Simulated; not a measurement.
This run on TaS2 needs a look.

input.yaml

```yaml
crystal:
  lattice:
    - [3.35, 0.0, 0.0]
    - [-1.675, 2.9011851027, 0.0]
    - [0.0, 0.0, 5.86]
  Atoms:
    - { symbol: Ta, position: [-0.005179, 0.004159, 0.00335] }
    - { symbol: S, position: [0.675889, 0.33914, 0.7449] }
    - { symbol: S, position: [0.348865, 0.686534, 0.246551] }
hamiltonian:
  xc: pbe
  pseudopotentials: { kind: paw }
kpoints:
  mp_grid: { grid: [7, 7, 4] }
scf:
  occupations: { method: methfessel_paxton, width: 0.1 }
  max_iter: 80
output:
  forces: true
  stress: true
  eigenvalues: true
  bader: true
  populations: true
```

Potentials or basis: built-in PAW.

Run with:

```bash
$ dft run input.yaml --threads 2 --pin off --max-ram 5120MiB --backend cpu --events-out ev --progress --plain --runs-dir out
```

Output:

```text
Error: YAML parse error: error: line 6 column 3: unknown field `Atoms`, expected one of checkpoint, saddle_side, structure_sha256, lattice, periodic, space_group, setting, atoms, reduce_to_primitive, conventional_axes, supercell, defects, symmetry, host
 --> <input>:6:3
  |
4 |     - [-1.675, 2.9011851027, 0.0]
5 |     - [0.0, 0.0, 5.86]
6 |   Atoms:
  |   ^ unknown field `Atoms`, expected one of checkpoint, saddle_side, structure_sha256, lattice, periodic, space_group, setting, atoms, reduce_to_primitive, conventional_axes, supercell, defects, symmetry, host
7 |     - { symbol: Ta, position: [-0.005179, 0.004159, 0.00335] }
8 |     - { symbol: S, position: [0.675889, 0.33914, 0.7449] }
  |
```

**Question.** Diagnose the run.

**Answer.** The input was rejected before any iteration. The input holds a flaw that was put in on purpose: a misspelt key (crystal.atoms = Atoms).

Run time: the run behind this (3 atoms in its input) lasted 0.02 s of wall time on 2 threads of Intel Xeon Platinum 8488C (Sapphire Rapids). The machine was shared with other jobs. The program was a development build.
